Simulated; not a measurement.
Density of states of ScAs (Fm-3m, a = 5.484 Å, b = 5.484 Å, c = 5.484 Å, α = 90.00°, β = 90.00°, γ = 90.00°), in states per eV and primitive cell, averaged over bins of 0.3 eV. Level of theory: DFT PBE, scalar-relativistic, plane waves, PAW.

Plane waves to 420 eV, a k mesh through Γ of 14×14×14 on the computed 2-atom cell and Gaussian smearing (0.10 eV); no spin polarisation.

The cell is relaxed at this level. The states (both spins) are summed by tetrahedra on a 21×21×21 mesh at the self-consistent density. Energies are bin centres; the table starts no lower than −8 eV and ends at 6 eV, or lower where the solved bands end.

It is a metal at this level.

```csv
E − E_F (eV),total,Sc 3d,As 4p,Sc 4s,As 4s
-4.70,0.16,0.03,0.10,0.03,0.00
-4.40,0.47,0.09,0.30,0.07,0.01
-4.10,0.79,0.14,0.51,0.10,0.02
-3.80,1.56,0.27,1.05,0.18,0.03
-3.50,2.13,0.29,1.61,0.14,0.04
-3.20,0.61,0.12,0.42,0.04,0.03
-2.90,0.96,0.20,0.69,0.03,0.02
-2.60,1.30,0.32,0.91,0.02,0.02
-2.30,1.49,0.43,0.99,0.02,0.01
-2.00,2.25,0.77,1.40,0.03,0.01
-1.70,3.74,1.40,2.26,0.02,0.01
-1.40,1.90,0.64,1.22,0.01,0.01
-1.10,1.31,0.39,0.89,0.00,0.01
-0.80,0.65,0.22,0.41,0.00,0.00
-0.50,0.34,0.13,0.20,0.00,0.00
-0.20,0.26,0.13,0.12,0.00,0.00
0.10,0.28,0.17,0.09,0.00,0.00
0.40,0.36,0.26,0.08,0.00,0.00
0.70,0.53,0.41,0.09,0.00,0.00
1.00,0.87,0.72,0.10,0.01,0.01
1.30,1.20,1.03,0.11,0.01,0.01
1.60,1.65,1.45,0.12,0.02,0.01
1.90,2.39,2.11,0.15,0.04,0.03
2.20,3.20,2.86,0.17,0.05,0.04
2.50,4.40,3.97,0.22,0.08,0.06
2.80,6.16,5.16,0.48,0.36,0.08
3.10,2.67,2.07,0.44,0.07,0.04
3.40,2.03,1.35,0.33,0.14,0.12
3.70,1.68,1.07,0.33,0.08,0.11
4.00,1.63,0.99,0.36,0.04,0.12
```

The columns after the total are the main Löwdin projections on the occupied valence shells of the potentials; 1 other is left out. The rest of the total lies in those, in shells that are empty in the free atom, which aren't projected, and between the atoms.

Cost: 1 run of about 0.31 core-minutes, on AMD EPYC 7B13 (Zen 3) (shared hosts).